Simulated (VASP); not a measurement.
Crystal: TaSeS.

```
CELL_PARAMETERS angstrom
3.43333 0.00000 0.00000
-1.71666 2.97335 0.00000
0.00000 0.00000 6.39995
ATOMIC_POSITIONS crystal
Ta 0.00000 0.00000 0.01060
Se 0.66667 0.33333 0.74391
S 0.33333 0.66667 0.24549
```

The cell comes from a database or a generator and needn't be the stable form of this composition.

```yaml
Program: VASP 6.6.1
Task: single point
Functional: LDA
Potentials_or_basis: VASP PAW LDA potentials, release 64 (Ta_pv, Se, S)
Cutoff: 900 eV
k_mesh: 9 × 9 × 5
Occupations: gaussian, width 0.02 eV
Spin: no spin polarisation
```

On this cell: pressure -6.5 GPa; largest force 0.590 eV/Å; band gap on the k mesh none (metal or under the smearing width).

The same run follows on a disturbed copy (grid = ENCUT=900 k=9x9x5 ISMEAR=0 SIGMA=0.02 PREC=Accurate EDIFF=1e-08 LREAL=False ADDGRID=False LASPH=True; atoms moved at random, drawn with an rms of 0.1 Å):

```xyz
3
Lattice="3.4333 0.0000 0.0000 -1.7167 2.9733 0.0000 0.0000 0.0000 6.3999" Properties=species:S:1:pos:R:3 pbc="T T T"
Ta   -0.0088   -0.0700   -0.0337
Se    1.7557    1.0062    4.6413
S     0.0632    1.9658    1.5719
```

**Question.** What changes?

**Answer.** The energy (extrapolated to zero smearing) moves by +50.5 meV/atom; pressure -10.1 GPa; largest force 1.658 eV/Å; band gap on the k mesh none (metal or under the smearing width).

Forces in eV/Å, atoms in the order of the input:
```
Ta   0.295  0.386  0.784
Se  -0.089 -0.289  0.858
S   -0.206 -0.097 -1.642
```

Stress tensor (GPa, compression positive):
```
 -9.30   0.05  -0.37
  0.05  -8.62   0.82
 -0.37   0.82 -12.33
```

Of two timed runs behind this (LDA single point; inputs of 3 atoms), the shorter needed 94 s of wall time and the longer 6.9 min, on one MPI rank of Intel Xeon Platinum 8259CL (Skylake/Cascade Lake). Launch command: `mpirun -np 1 vasp_std > vasp.out`. The hosts were shared, so the times are rough.
